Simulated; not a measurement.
**H₄SO₅: gradients before and after relaxing the atoms**

Start: a computed structure from the Materials Project (it need not be an observed phase).

Space group P2_1/c (No. 14); a = 7.0994, b = 6.9426, c = 8.0186 Å, β = 107.33°.

```csv
site,Wyckoff,site symmetry,x,y,z
H1,4e,1,0.7703,0.3363,0.7075
H5,4e,1,0.2778,0.8802,0.2206
H7,4e,1,0.5922,0.1968,0.5849
H11,4e,1,0.8992,0.8138,0.3924
S,4e,1,0.7492,0.6539,0.5415
O21,4e,1,0.6605,0.5104,0.4105
O22,4e,1,0.9366,0.7628,0.0045
O25,4e,1,0.7276,0.2996,0.1760
O31,4e,1,0.6171,0.8135,0.5411
O35,4e,1,0.8291,0.5656,0.7149
```

One atom of each set is listed.

Level of theory: DFT, PBE, plane waves and PAW, scalar-relativistic, 420 eV cutoff, Γ-centred 4×4×3 k-points, Fermi–Dirac smearing 0.02 eV.

The largest force at the start is 1.0 eV/Å. Relaxing the ions at fixed cell moves them by 0.057 Å at most (atom 27, O) and 0.035 Å rms.

```csv
site,moved (Å),first shell before,first shell after,V_zz before (10²¹ V/m²),η before
H1,0.034,1 O at 1.00 Å,1 O at 1.01 Å,2.76,0.15
H5,0.038,1 O at 1.01 Å,1 O at 1.02 Å,2.50,0.14
H7,0.027,1 O at 1.02 Å,1 O at 1.03 Å,2.23,0.16
H11,0.036,1 O at 1.01 Å,1 O at 1.02 Å,2.61,0.14
S,0.014,4 O at 1.45–1.56 Å,4 O at 1.47–1.57 Å,3.98,0.31
O21,0.039,1 S at 1.45 Å; also 1 H at 1.55 Å,1 S at 1.47 Å; also 1 H at 1.54 Å,12.87,0.12
O22,0.035,"1 H at 1.01 Å, 1 S at 1.56 Å, angle 111°","1 H at 1.02 Å, 1 S at 1.57 Å, angle 110°",14.35,0.87
O25,0.057,3 H at 1.00–1.02 Å,3 H at 1.01–1.03 Å,-13.63,0.11
O31,0.021,1 S at 1.45 Å; also 1 H at 1.53 Å,1 S at 1.47 Å; also 1 H at 1.51 Å,12.49,0.10
O35,0.032,1 S at 1.47 Å; also 2 H at 1.60–1.64 Å,1 S at 1.49 Å; also 2 H at 1.59–1.62 Å,12.89,0.26
```

Task: How do the gradients change?

Result: 

```tsv
site	V_zz after	η after	change of V_zz
H1	2.50	0.15	-0.26
H5	2.32	0.13	-0.18
H7	1.99	0.16	-0.24
H11	2.37	0.15	-0.24
S	3.61	0.35	-0.37
O21	13.56	0.13	+0.69
O22	14.53	0.89	+0.18
O25	-12.93	0.12	+0.70
O31	13.22	0.11	+0.73
O35	13.62	0.27	+0.73
```

The largest change of V_zz is on O35, from 12.89 to 13.62. In per cent, |V_zz| changes by -11 to -7 on H, -9 on S, -5 to +6 on O (all sites that start above 0.5).

Time and hardware: of two timed runs behind this (inputs of 40 atoms), the shorter took 2.3 min of wall time and the longer 8.1 min, on one thread of Arm Neoverse V1. Launch command: `dft run input.yaml --threads 1 --pin off --max-ram 3072MiB --backend cpu --events-out ev --progress --plain --runs-dir out`. The hosts were shared, and the program was a development build.
